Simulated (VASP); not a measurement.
CsO2, 3 atoms in the cell. The structure is tetragonal, space group I4/mmm (No. 139). The conventional cell has a = 4.477 Å, b = 4.477 Å, c = 7.350 Å, α = 90.00°, β = 90.00°, γ = 90.00°. Around Cs (site symmetry 4/mmm) lie 10 O at 3.08 to 3.22 Å. Around O (site symmetry 4mm) lie 1 O at 1.19 Å. 

| Item | Value |
| --- | --- |
| Program | VASP 6.6.1 |
| Task | single point |
| Functional | PBEsol |
| Potentials or basis | VASP PAW PBE potentials, release 64 (Cs_sv, O) |
| Cutoff | 520 eV |
| k mesh | 6 × 6 × 6 |
| Occupations | gaussian, width 0.1 eV |
| Spin | no spin polarisation |
| Dipole correction | no |
| Further INCAR settings | ALGO = Normal; EDIFF = 1e-06; NBANDS = 18 |

Potentials or basis: VASP PAW PBE potentials, release 64 (Cs_sv, O).

Launch:

```sh
$ cat potpaw_PBE.64/Cs_sv/POTCAR potpaw_PBE.64/O/POTCAR > POTCAR
$ mpirun -np 1 vasp_std > vasp.out
```

Hardware: 1 thread of AMD EPYC 9R45 (Zen 5) (shared host).

Q: How long does it take, and how much memory?

A: It took 24 s on 1 thread of AMD EPYC 9R45 (Zen 5), on a shared host, peak memory 0.18 GiB. Counts: scf iterations 14, k points 30.
